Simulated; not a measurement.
Crystal: AgPd.

```
Ag Pd
1.0
     1.41194    0.81519    4.63436
    -1.41194    0.81519    4.63436
     0.00000   -1.63037    4.63436
Ag Pd
1 1
Direct
  0.00000 0.00000 0.00000
  0.50000 0.50000 0.50000
```

The cell comes from a database or a generator and needn't be the stable form of this composition.

| Quantity | Value |
| --- | --- |
| Program | unnamed code |
| Task | single point |
| Functional | PBE |
| Potentials or basis | built-in PAW |
| Cutoff | 420 eV (not typed: the program's choice for these potentials) |
| k mesh | 11 × 11 × 11 |
| Occupations | fermi-dirac, width 0.05 eV |
| Spin | no spin polarisation |

On this cell: pressure 3.4 GPa; largest force under 0.003 eV/Å; band gap on the k mesh none (metal or under the smearing width).

The same run follows on a disturbed copy (atoms moved at random, drawn with an rms of 0.05 Å):

```
CELL_PARAMETERS angstrom
1.41194 0.81519 4.63436
-1.41194 0.81519 4.63436
0.00000 -1.63037 4.63436
ATOMIC_POSITIONS crystal
Ag 0.00130 0.99535 0.00150
Pd 0.49354 0.53269 0.46623
```

Q: What changes?

A: The energy (extrapolated to zero smearing) moves by +5.5 meV/atom; pressure 3.6 GPa; largest force 0.271 eV/Å; band gap on the k mesh none (metal or under the smearing width).

Forces in eV/Å, atoms in the order of the input:
```
Ag  -0.099  0.124 -0.220
Pd   0.099 -0.124  0.220
```

Stress tensor (GPa, compression positive):
```
 3.62 -0.04  0.32
-0.04  3.44 -0.07
 0.32 -0.07  3.82
```

Time and hardware: of two timed runs behind this (PBE single point; inputs of 2 atoms), the shorter needed 3.4 s of wall time and the longer 16 s, on 2 threads of Intel Xeon at 2.7 GHz. Launch command: `dft run input.yaml --threads 2 --pin off --max-ram 5120MiB --backend cpu --events-out ev --progress --plain --runs-dir out`. The hosts were shared with other jobs. The program was a development build.
